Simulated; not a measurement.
Runs of the program on Pd. It takes space group Fm-3m (No. 225, cubic). Conventional cell: a = 3.893 Å, b = 3.893 Å, c = 3.893 Å, α = 90.00°, β = 90.00°, γ = 90.00°. Pd (site symmetry m-3m) is surrounded by 12 Pd at 2.75 Å.

```csv
task,level,potentials or basis,spin,cell,k mesh,cutoff (eV),smearing,basis error allowed,mesh quality,gap on the mesh (eV),pressure (GPa),moment (μB)
elastic constants,PBE-LYP,"all-electron LAPW, scalar-relativistic","collinear, ferromagnetic start",as given,9 × 9 × 9,285,fermi-dirac 0.15 eV,0.001 eV/atom,coarse,none,(a),0.00
electron localisation function,BLYP,all-electron PAW datasets made for the crystal,off,as given,12 × 12 × 12,260,tetrahedron,-,not flagged,none,(b),-
relaxation of cell and atoms,PBEsol+D3(BJ)+ATM,"all-electron LAPW, non-relativistic",off,relaxed from: cell strained at random at fixed volume,12 × 12 × 12,-,fermi-dirac 0.05 eV,0.001 eV/atom,not flagged,-,0.0,-
single point,r2SCAN,"all-electron LAPW, point nuclei","collinear, ferromagnetic start",volume scaled by 0.88,12 × 12 × 12,293,gaussian 0.05 eV,0.001 eV/atom,not flagged,none,38.2,0.38
single point,PBE,"all-electron LAPW, scalar-relativistic",off,as given,6 × 6 × 6,247,fermi-dirac 0.02 eV,0.002 eV/atom,coarse,none,5.6,-
```

Estimate the missing entries.

(a) 19.1; (b) 18.3.

Caveats: some runs use coarse meshes; so large a pressure means that the cell lies far from this level's equilibrium, or that cutoff or potentials fall short (some runs); the cell is more than 3 GPa from zero pressure, which shifts response properties (some runs); the program listed the state as in doubt (some runs); the k mesh is thin for a metal, which can move the energy by tens of meV per atom (some runs); elastic constants of metals need much finer meshes, so these are rough (some runs); with tetrahedron occupations forces and stress needn't match the slope of the energy (some runs); relativity is left out, which matters for the heavier elements (some runs).

A k mesh can miss the band edges, and the runs leave out spin-orbit coupling on Pd.

A gap of «none» marks a metal or a gap under the smearing width.

The runs don't all hold the same shells in valence.

Cost: 5 timed runs behind this took 1.4 s to 3.9 min of wall time each (median 18 s), on one thread of Intel Xeon Platinum 8488C (Sapphire Rapids). Among them: PBE single point, 1.4 s; r2SCAN single point, 18 s; PBE-LYP elastic-constant run, 51 s. Launch command: `dft run input.yaml --threads 1 --pin off --max-ram 2560MiB --backend cpu --events-out ev --progress --plain --runs-dir out`. The times give a sense of scale, and aren't a controlled comparison. The hosts were shared, and the program was a development build.
